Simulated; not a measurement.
Input and command of a calculation (plane waves; scalar-relativistic PAW potentials unless the input names others):

```yaml
crystal:
  lattice:
    - [0.0, 4.0334944802, 4.0334944802]
    - [4.0334944802, 0.0, 4.0334944802]
    - [4.0334944802, 4.0334944802, 0.0]
  atoms:
    - { symbol: Nb, position: [0.0, 0.0, 0.0] }
    - { symbol: Fe, position: [0.5, 0.5, 0.5], spin: 4.18 }
    - { symbol: Pb, position: [0.25, 0.25, 0.25] }
    - { symbol: Pb, position: [0.75, 0.75, 0.75] }
    - { symbol: O, position: [0.2478520084, 0.7521479916, 0.7521479916] }
    - { symbol: O, position: [0.7521479916, 0.2478520084, 0.2478520084] }
    - { symbol: O, position: [0.2478520084, 0.7521479916, 0.2478520084] }
    - { symbol: O, position: [0.7521479916, 0.2478520084, 0.7521479916] }
    - { symbol: O, position: [0.2478520084, 0.2478520084, 0.7521479916] }
    - { symbol: O, position: [0.7521479916, 0.7521479916, 0.2478520084] }
basis:
  ecutwfc: 420
  xc_grid: 3
kpoints:
  mp_grid: { grid: [8, 8, 8] }
hamiltonian:
  xc: pbe
scf:
  occupations: { method: gaussian, width: 0.01 }
  lower_state_search: "off"
output:
  forces: true
  eigenvalues: true
  stress: true
magnetization:
  spin_polarized: true
relax:
  adjacent_minimum: "off"
  f_tol: 0.01
  max_steps: 80
  cell: { stress_tol: 0.05 }
```

```bash
dft run input.yaml --threads 1 --pin off --max-ram 2560MiB --backend cpu --events-out ev --progress --plain --runs-dir out
```

Abridged log:
```
Basis set: ecut = 420 eV, 2637 PW (Γ), exchange–correlation on 120×120×120 points (27 copies of the dense FFT grid, shifted against one another)
Bands: 59, of which v1, the nominal top of the filled ones, is band 47 counted from 1 (46 counted from 0)
Symmetry: 48 space group operations
k-points: 29 of 512
SCF iter   1: F=—  HF=-36256.000096 eV  |F-HF|=—  |Δ(HF+E_count)|=         —  Δρ=1.80e-1 (↑3.32e-2 ↓1.80e-1) dr2=6.84e1  dr2_m=7.38e0  M=2.404 μB ∫|m|=2.419 μB  β_m=0.30  ethr=3.10e-3  ⟨swp⟩=6.3  Hψ=12417  notcnv=0
spin=Collinear: Kerker preconditioning applied to the charge; magnetization (m = ρ↑ − ρ↓) channel mixes plain (no charge-response kernel on spin).
SCF iter   2: F=—  HF=-36253.916941 eV  |F-HF|=—  |Δ(HF+E_count)|=    2.08e0  Δρ=7.94e-2 (↑4.00e-2 ↓7.94e-2) dr2=1.27e1  dr2_m=1.13e0  M=4.656 μB ∫|m|=4.658 μB  β_m=1.00  ethr=3.10e-3  ⟨swp⟩=3.9  Hψ=7741  notcnv=0  defer=310
SCF iter   3: F=—  HF=-36251.892389 eV  |F-HF|=—  |Δ(HF+E_count)|=    2.02e0  Δρ=3.46e-2 (↑2.46e-2 ↓3.46e-2) dr2=3.64e0  dr2_m=1.15e-1  M=5.000 μB ∫|m|=5.009 μB  β_m=1.00  ethr=3.10e-3  ⟨swp⟩=2.7  Hψ=7238  notcnv=0  defer=278
SCF iter   4: F=—  HF=-36252.068116 eV  |F-HF|=—  |Δ(HF+E_count)|=   1.76e-1  Δρ=5.89e-2 (↑1.64e-2 ↓5.89e-2) dr2=4.92e0  dr2_m=1.10e0  M=4.218 μB ∫|m|=4.258 μB  β_m=0.30  ethr=3.10e-3  ⟨swp⟩=2.7  Hψ=7124  notcnv=0  defer=283
SCF iter   5: F=—  HF=-36251.961928 eV  |F-HF|=—  |Δ(HF+E_count)|=   1.06e-1  Δρ=2.54e-2 (↑1.04e-2 ↓2.54e-2) dr2=1.39e0  dr2_m=1.14e-1  M=5.000 μB ∫|m|=5.024 μB  β_m=1.00  ethr=3.10e-3  ⟨swp⟩=2.7  Hψ=6948  notcnv=0  defer=262
SCF iter   6: F=—  HF=-36251.834300 eV  |F-HF|=—  |Δ(HF+E_count)|=   1.28e-1  Δρ=8.14e-3 (↑8.00e-3 ↓8.14e-3) dr2=3.90e-1  dr2_m=1.08e-3  M=5.000 μB ∫|m|=5.027 μB  β_m=0.30  ethr=1.49e-3  ⟨swp⟩=2.2  Hψ=4941  notcnv=0  defer=231
SCF iter   7: F=—  HF=-36251.880498 eV  |F-HF|=—  |Δ(HF+E_count)|=   4.62e-2  Δρ=4.23e-3 (↑3.42e-3 ↓4.23e-3) dr2=1.60e-2  dr2_m=1.23e-2  M=5.000 μB ∫|m|=5.025 μB  β_m=0.30  ethr=4.19e-4  ⟨swp⟩=2.0  Hψ=5671  notcnv=0  defer=233
Mixer restart at iter 7: flushing history
spin-set hold released at iteration 7 (site moments contracting): the magnetisation degrees of freedom join the quasi-Newton model from the next iteration; the mixer history was flushed
SCF iter   8: F=—  HF=-36251.930615 eV  |F-HF|=—  |Δ(HF+E_count)|=   5.01e-2  Δρ=2.34e-3 (↑2.34e-3 ↓2.29e-3) dr2=5.99e-3  dr2_m=4.83e-3  M=5.000 μB ∫|m|=5.028 μB  β_m=0.63  ethr=1.72e-5  ⟨swp⟩=2.5  Hψ=6705  notcnv=0  defer=237
   ...
SCF iter   3: F=—  HF=-36251.983195 eV  |F-HF|=—  |Δ(HF+E_count)|=   3.07e-7  Δρ=1.57e-5 (↑1.34e-5 ↓1.57e-5) dr2=8.03e-7  dr2_m=1.02e-7  M=5.000 μB ∫|m|=5.040 μB  β_m=0.45  ethr=3.96e-9  ⟨swp⟩=1.8  Hψ=4058  notcnv=0
SCF iter   4: F=—  HF=-36251.983195 eV  |F-HF|=—  |Δ(HF+E_count)|=   7.92e-9  Δρ=1.19e-5 (↑4.83e-6 ↓1.19e-5) dr2=1.41e-7  dr2_m=4.65e-8  M=5.000 μB ∫|m|=5.040 μB  β_m=0.47  ethr=8.63e-10  ⟨swp⟩=2.0  Hψ=4468  notcnv=0
SCF iter   5: F=-36251.983195 eV  HF=-36251.983195 eV  |F-HF|=3.60e-9  |Δ(HF+E_count)|=   3.97e-9  Δρ=3.07e-6 (↑2.13e-6 ↓3.07e-6) dr2=1.25e-8  dr2_m=5.82e-9  M=5.000 μB ∫|m|=5.040 μB  ethr=6.13e-11  ⟨swp⟩=4.5  Hψ=10921  notcnv=0
SCF 2 converged in 5 iterations: F = -36251.983195 eV  dr2 = 1.25e-8
relax step   2: F+E_penalty+E_count = -36251.98319503 eV  Δ(F+E_penalty+E_count) = +1.008e-4 eV  max|allowed force component| = 6.243e-3 eV/Å  Δτ_max = 0.0008 Å  P = +0.021 GPa  Ω = 131.300 Å³  energy of the carried Pulay correction = -2.004e-4 eV  (5 SCF iters, dr2 threshold 5.70e-8 eV, accepted)
Initial wavefunctions: pseudopotential atomic-orbital guess (no wavefunctions were taken with the density)
SCF iter   1: F=—  HF=-36251.983196 eV  |F-HF|=—  |Δ(HF+E_count)|=         —  Δρ=3.22e-6 (↑2.22e-6 ↓3.22e-6) dr2=1.48e-8  dr2_m=6.41e-9  M=5.000 μB ∫|m|=5.040 μB  β_m=0.30  ethr=4.99e-8  ⟨swp⟩=3.9  Hψ=23489  notcnv=0
spin=Collinear: Resta preconditioning applied to the charge; magnetization (m = ρ↑ − ρ↓) channel mixes plain (no charge-response kernel on spin).
SCF iter   2: F=—  HF=-36251.983195 eV  |F-HF|=—  |Δ(HF+E_count)|=   1.02e-6  Δρ=1.76e-6 (↑1.62e-6 ↓1.76e-6) dr2=3.39e-9  dr2_m=2.36e-9  M=5.000 μB ∫|m|=5.040 μB  β_m=0.48  ethr=1.59e-11  ⟨swp⟩=3.0  Hψ=7219  notcnv=0
SCF iter   3: F=—  HF=-36251.983195 eV  |F-HF|=—  |Δ(HF+E_count)|=   1.78e-9  Δρ=1.27e-6 (↑6.48e-7 ↓1.27e-6) dr2=2.10e-9  dr2_m=6.82e-10  M=5.000 μB ∫|m|=5.040 μB  β_m=0.51  ethr=3.65e-12  ⟨swp⟩=2.0  Hψ=5700  notcnv=0
SCF iter   4: F=—  HF=-36251.983195 eV  |F-HF|=—  |Δ(HF+E_count)|=  4.87e-10  Δρ=3.47e-7 (↑3.47e-7 ↓3.05e-7) dr2=3.79e-10  dr2_m=2.57e-11  M=5.000 μB ∫|m|=5.040 μB  β_m=0.50  ethr=2.26e-12  ⟨swp⟩=2.2  Hψ=5793  notcnv=0
SCF iter   5: F=-36251.983195 eV  HF=-36251.983195 eV  |F-HF|=4.37e-11  |Δ(HF+E_count)|=  4.37e-11  Δρ=1.63e-7 (↑1.16e-7 ↓1.63e-7) dr2=5.71e-11  dr2_m=1.06e-11  M=5.000 μB ∫|m|=5.040 μB  ethr=1.00e-12  ⟨swp⟩=3.0  Hψ=10599  notcnv=0
SCF 3 converged in 5 iterations: F = -36251.983195 eV  dr2 = 5.71e-11
SCF converged after 5 iterations
Magnetization: 5.0000 μB (49.0000 up, 44.0000 down)
Absolute magnetization: 5.0393 μB (∫|ρ↑−ρ↓|, with the PAW one-centre terms)
Spin contamination: 0.0057 ħ² per cell (⟨S²⟩ above its minimum at these occupations)
Per-site moments (μB) at R_I (Å): [(0.04542373, 0.82455752), (3.81551670, 0.83950248), (0.00136460, 1.17669184), (0.00136460, 1.17669184), (0.12341449, 0.82455752), (0.12341449, 0.82455752), (0.12341449, 0.82455752), (0.12341449, 0.82455752), (0.12341449, 0.82455752), (0.12341449, 0.82455752)]
Free energy (F): -36251.983195 eV
Harris-Foulkes:  -36251.983195 eV  (|F-HF|=4.37e-11)
Internal energy: -36251.983195 eV  (E = F + TS)
E sigma→0 (E₀):  -36251.983195 eV
Fermi energy:    11.253178 eV
--- Forces (eV/Å), atoms counted from 1 ---
  atom   1  Nb     0.00000000     0.00000000     0.00000000
  atom   2  Fe     0.00000000     0.00000000     0.00000000
  atom   3  Pb     0.00000000     0.00000000     0.00000000
  atom   4  Pb     0.00000000     0.00000000     0.00000000
  atom   5  O      0.00627943     0.00000000     0.00000000
  atom   6  O     -0.00627943     0.00000000     0.00000000
  atom   7  O      0.00000000    -0.00627943     0.00000000
  atom   8  O      0.00000000     0.00627943     0.00000000
  atom   9  O      0.00000000     0.00000000    -0.00627943
  atom  10  O      0.00000000     0.00000000     0.00627943
--- Stress (GPa, compression-positive) ---
        0.023274       0.000000       0.000000
        0.000000       0.023274       0.000000
        0.000000       0.000000       0.023274
  P = ⅓ Tr σ = 0.0233 GPa (0.233 kbar)
--- Relaxed structure (2 steps of the walk, 2 accepted, 1 SCFs on fresh bases) ---
  F+E_penalty+E_count = -36251.98319504 eV   max|allowed force component| = 6.279e-3 eV/Å   (the final SCF, on the basis selected at the relaxed cell)
  cell:  # Å, volume = 131.3001 Å³
    - [0.0, 4.03408487, 4.03408487]
    - [4.03408487, 0.0, 4.03408487]
    - [4.03408487, 4.03408487, 0.0]
  atoms:
    - { symbol: Nb, position: [0.0, 0.0, 0.0] }
    - { symbol: Fe, position: [0.5, 0.5, 0.5] }
    - { symbol: Pb, position: [0.25, 0.25, 0.25] }
    - { symbol: Pb, position: [0.74999999, 0.74999999, 0.74999999] }
    - { symbol: O, position: [0.24775474, 0.75224525, 0.75224525] }
    - { symbol: O, position: [0.75224525, 0.24775474, 0.24775474] }
    - { symbol: O, position: [0.24775474, 0.75224525, 0.24775474] }
    - { symbol: O, position: [0.75224525, 0.24775474, 0.75224525] }
    - { symbol: O, position: [0.24775474, 0.24775474, 0.75224525] }
    - { symbol: O, position: [0.75224525, 0.75224525, 0.24775474] }
```

Apart from outputs and empty bands, the input differs from a reference run on usual settings in scf.lower_state_search: not typed → "off"; basis.xc_grid: not typed → 3. The reference, at the same start, ended its own course with a relaxed volume of 13.13 Å³/atom, pressure 0.02 GPa, largest force 0.006 eV/Å, gap on the mesh 0.20 eV. This run converged in 25 SCF iterations over all its steps (reference: 25) with an energy at zero smearing 0.01 meV/atom below the reference's, a relaxed volume of 13.13 Å³/atom, pressure 0.02 GPa, largest force 0.006 eV/Å, gap on the mesh 0.20 eV.

Moments start parallel, and another magnetic order may lie lower. No Hubbard U is used, which oxides and halides of open 3d shells often need for their gap.

The run took 100 s on 1 thread of Arm Neoverse V1 (shared host), peak memory 0.7 GiB.